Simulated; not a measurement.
**BaSi2: relaxation of cell and atoms with revPBE+D4**

The system is BaSi2.

```
Ba Si
1.0
     4.06203    0.00000    0.00000
    -2.03101    3.51782    0.00000
     0.00000    0.00000    5.40911
Ba Si
1 2
Direct
  0.00000 0.00000 0.00000
  0.33333 0.66667 0.43576
  0.66667 0.33333 0.56424
```

The cell is a database's computed one.

| Property | Result |
| --- | --- |
| Program | unnamed code |
| Task | relaxation of cell and atoms |
| Functional | revPBE |
| Dispersion | D4 |
| Potentials or basis | built-in PAW |
| Cutoff | 420 eV (not typed: the program's choice for these potentials) |
| k mesh | 8 × 8 × 5 |
| Occupations | fermi-dirac, width 0.05 eV |
| Spin | no spin polarisation |

- Relaxed volume: 24.83 Å³/atom
- Relaxed cell: a = 4.022 Å, b = 4.022 Å, c = 5.318 Å, α = 90.00°, β = 90.00°, γ = 120.00°
- Space group after relaxing (to 0.05 Å): P-3m1 (No. 164)
- Energy gained by relaxing: 6.1 meV/atom
- Ionic steps: 6
- Pressure after relaxing: 0.0 GPa

The path:
```tsv
step	energy change (eV)	largest force (eV/Å)	volume (Å³)
1	0.0000	0.0948	77.29
2	-0.0159	0.1311	74.30
3	-0.0179	0.0435	74.75
4	-0.0183	0.0123	74.62
5	-0.0183	0.0011	74.50
6	-0.0182	0.0011	74.50
```

Final structure:
```yaml
crystal:
  lattice:
    - [4.02181, 0.00000, 0.00000]
    - [-2.01091, 3.48299, 0.00000]
    - [0.00000, 0.00000, 5.31826]
  atoms:
    - { symbol: Ba, position: [0.00000, 0.00000, 0.00000] }
    - { symbol: Si, position: [0.33333, 0.66667, 0.43407] }
    - { symbol: Si, position: [0.66667, 0.33333, 0.56593] }
```

Run time: 13 s on 2 threads of Arm Neoverse N1 (shared host), peak memory 0.37 GiB.

Caveat: the plane-wave basis is chosen anew once the cell has moved, so the energies of steps on either side of that aren't comparable; the PAW data sets come from PBE, with cores solved anew for the run's functional, which leaves a small shift of forces and pressure. Spin-orbit coupling is left out, which matters for the levels of Ba.
